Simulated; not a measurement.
**Point defect: Hf on a Zr site in ZrS2**

Theory: DFT PBE, scalar-relativistic, plane waves, PAW. Settings: 420 eV cutoff, 2×2×2 k-mesh, shifted by half a step, Gaussian smearing of 0.01 eV, collinear spin in charge +1, -1 alone.

Host crystal, relaxed:

```
Zr S
1.0
     3.68521    0.00000    0.00000
    -1.84260    3.19148    0.00000
     0.00000    0.00000    6.75791
Zr S
1 2
Direct
  0.00000 0.00000 0.00000
  0.66667 0.33333 0.78568
  0.33333 0.66667 0.21432
```

Supercell of 27 atoms, rows in host cell vectors: 1 -1 1; 1 2 1; -2 -1 1. Atoms relax at the host's cell from a start displaced at random by 0.05 Å near the defect, so other minima may exist. The cell is small, so energies carry finite-size errors of tenths of an eV. The host's Kohn–Sham gap is 1.14 eV. Atoms are taken from and returned to the elements' standard states. Charged cells are corrected for image charges with the computed static dielectric tensor (mean 36.6) and aligned with the host's potential at far atoms (alignment terms reach 0.20 eV; the program doubts the alignment in some charges, where it is up to 0.20 eV). No band-filling term is added, and the Fermi level counts from the host's valence band top.

Spin-orbit coupling is left out, which matters for the bands and energies of heavy elements. Starting moments were lost in some runs.

Defect: Hf on a Zr site at (0.000, 0.000, 0.000) of the host cell.

Task: What is the formation energy of the neutral defect?

Result: -0.03 eV.

Task: Does the neutral defect carry a moment, and how do its surroundings relax?

Result: The neutral run had no spin polarisation, so a moment wasn't tested. The nearest neighbours before are 6 S at 2.57 Å; after relaxation the atoms near the site are 6 S at 2.56 Å; the largest move is 0.02 Å.

Task: Charges +1, 0, -1 were computed. Which is stable where in the gap?

Result: Among the charges computed the stable one is 0 at the valence band top and stays so across the gap. In charge +1, -1 the extra carrier would gain by moving to a band edge of the host, so it isn't bound in the gap. In charge +1, -1 the cell has partly filled bands: a level of the defect may be part filled, the carrier may sit in the host's bands, or levels may cross between the k points, so transitions that involve it are doubtful. Without the alignment that the program doubts, the level (+1/0) would lie at 0.06 eV, inside the gap, so these runs don't decide whether the defect changes charge there. Levels between neighbouring charges: (+1/0) -0.02 eV, (0/-1) 1.24 eV.

Cost: 4 runs of about 43 core-minutes in all, on Arm Neoverse V1 (shared hosts).